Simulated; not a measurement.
**AlGaN$_{2}$ (P3m1), a sublattice moved along a line**

Method: DFT PBE, scalar-relativistic, plane waves, PAW. Settings: plane waves to 420 eV, k-mesh 6×6×4 (Γ-centred), Gaussian smearing 0.05 eV. The mesh is coarse. No spin polarisation. Energies are free energies at this smearing, counted from the undisturbed cell; pressure is positive in compression.

Reference structure (as given, not relaxed at this level; it stands at 5.0 GPa, and it needn't be the usual structure):

```xyz
4
Lattice="3.1453 0.0000 0.0000 -1.5726 2.7239 0.0000 0.0000 0.0000 5.0969" Properties=species:S:1:pos:R:3 pbc="T T T"
Al    3.1453    0.0000    5.0931
Ga    1.5726    0.9080    2.5340
N     1.5726    0.9080    0.5699
N     3.1453    0.0000    3.2017
```

Every Ga atom is moved by x along the Cartesian unit vector (0.000, 0.000, 1.000); the cell and all other atoms stay fixed.

Question: Over the sampled range (-0.2000 to 0.2000), is the undisturbed cell the lowest point?

Answer: Yes, every other sampled point lies higher.

Question: Which end lies higher in energy, -0.2000 or +0.2000?

Answer: -0.2000: 510.1 against 314.6.

Question: Does the gap on the k-mesh survive along the scan?

Answer: It is 2.87 eV at the start and stays between 2.19 and 2.92 eV.

The scan:

| x (Å) | ΔE (meV/cell) |
| --- | --- |
| -0.2000 | 510.1 |
| -0.1500 | 269.4 |
| -0.1000 | 112.4 |
| -0.0500 | 26.3 |
| 0.0000 | 0.0 |
| 0.0500 | 23.8 |
| 0.1000 | 89.1 |
| 0.1500 | 188.4 |
| 0.1750 | 248.5 |
| 0.2000 | 314.6 |

Cost: 10 runs of about 0.2 core-minutes in all, on Intel Xeon 6975P-C (Granite Rapids) (shared hosts).